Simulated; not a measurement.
## A series in volume scale on TiPd

Periodic Kohn-Sham DFT of a crystal at fixed atoms, scaled to volume_scale times the given cell; pressure positive in compression, energy less spherical unpolarised free atoms, largest_vzz the field gradient of largest size among the nuclei. The results are calculated, by an electronic-structure code.

The cell before it is scaled or strained (space group Pm-3m, No. 221):
```
TiPd
1.0
      3.1800     0.0000     0.0000
      0.0000     3.1800     0.0000
      0.0000     0.0000     3.1800
Ti Pd
1 1
Direct
  0.50000 0.50000 0.50000
  0.00000 0.00000 0.00000
```

Settings of every row: method frozen-core PAW; functional PBE; relativity scalar; k mesh 13x13x13; filling fermi-dirac; smearing width 0.08 eV; wave cutoff 420 eV; paw set soft_2.

Atom start moment: 0 on all atoms.

| row | volume scale | V (Å³/atom) | pressure (GPa) |
| --- | --- | --- | --- |
| 1 | 0.96 | 15.436 | 6.275 |
| 2 | 0.98 | 15.757 | ? |
| 3 | 1 | 16.079 | -0.431 |
| 4 | 1.02 | 16.4 | -3.263 |
| 5 | 1.04 | 16.722 | -5.793 |

Question: what pressure should row 2 give?

Worked fit of pressure. Take u = (V_r/V)^(2/3) − 1 with V_r = 16.239 Å³ an atom, which is twice the finite (Eulerian) strain; such expansions in the strain, on which the Birch-Murnaghan equation of state is built, carry the rest volume and the bulk modulus. The shown rows have u = 0.03439, 0.00662, -0.00656, -0.01935. Least squares give pressure = −1.8817 + 214.762 × u + 651.99 × u² GPa; a straight line predicts inner rows, each left out in turn, worse (root mean square 0.29 against 0.0011 GPa). The rows lie off it by 0.000, 0.000, -0.001, 0.000. The pressure vanishes at u = 0.0085, or V = 16.03 Å³ an atom, and there the bulk modulus at fixed shape and fractions is B = −V dP/dV = (2/3)(1 + u) dP/du = 152 GPa. The withheld row has u = 0.02029, so the fit gives −1.8817 + 214.762 × (0.02029) + 651.99 × (0.02029)² = 2.744 GPa.

The calculation gave 2.736 GPa. The fit lies 0.008 GPa (0.066 % of the column's range) above it; its largest miss of a shown row is 0.001 GPa.

Time and hardware: 5 timed runs behind this (inputs of 2 atoms) needed 3.6 to 13 s of wall time each (median 4.4 s), on one thread of Arm Neoverse V2. Launch command: `dft run input.yaml --threads 1 --pin off --max-ram 2048MiB --backend cpu --events-out ev --progress --plain --runs-dir out`. The hosts were shared with other jobs. The program was a development build.
